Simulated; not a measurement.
## Notes on FeCO3

```yaml
crystal:
  lattice:
    - [2.19360, 1.26648, 4.21237]
    - [-2.19360, 1.26648, 4.21237]
    - [0.00000, -2.53295, 4.21237]
  atoms:
    - { symbol: Fe, position: [0.00000, 0.00000, 0.00000] }
    - { symbol: Fe, position: [0.50000, 0.50000, 0.50000] }
    - { symbol: C, position: [0.25000, 0.25000, 0.25000] }
    - { symbol: C, position: [0.75000, 0.75000, 0.75000] }
    - { symbol: O, position: [0.54040, 0.95960, 0.25000] }
    - { symbol: O, position: [0.25000, 0.54040, 0.95960] }
    - { symbol: O, position: [0.95960, 0.25000, 0.54040] }
    - { symbol: O, position: [0.45960, 0.04040, 0.75000] }
    - { symbol: O, position: [0.75000, 0.45960, 0.04040] }
    - { symbol: O, position: [0.04040, 0.75000, 0.45960] }
```

Method: PBE, with U_eff = 1.56 eV on Fe d (all-electron-ortho-atomic projectors), collinear spin; PAW, plane waves to 420 eV, 5×5×5 Γ-centred mesh, fermi-dirac occupations (width 0.1 eV), atoms fixed.

The state carries no moments; the state need not be the lowest.

Question: Are the atoms at rest?

Answer: Nearly at rest: the largest force is 0.022 eV/Å.

Question: Is the cell too large or too small?

Answer: The pressure is 44.6 GPa (compression positive), so with the atoms held at these fractions the cell would first expand.

Question: Which orbitals make up the band edges?

Answer: Within 0.7 eV of the edges, the states project mainly on Fe d (84 %) and O p (13 %) below the gap and on Fe d (54 %), O p (21 %) and C p (19 %) above it.

Question: Give the Bader charges.

Answer: Bader charges in e: Fe +1.29, C +2.23, O -1.17. In the mean C gives up most and O takes most.

Question: Metal or insulator? Give the gap.

Answer: The gap is 1.46 eV, indirect or between spins (the least direct gap found is 1.61 eV).

Origin: a database entry at a rescaled volume. Caveats: the input typed no starting moments; atoms or cell far from equilibrium.

Cost: the run behind this (10 atoms in its input) took 47 s on 2 threads (processor not recorded). The program was a development build.
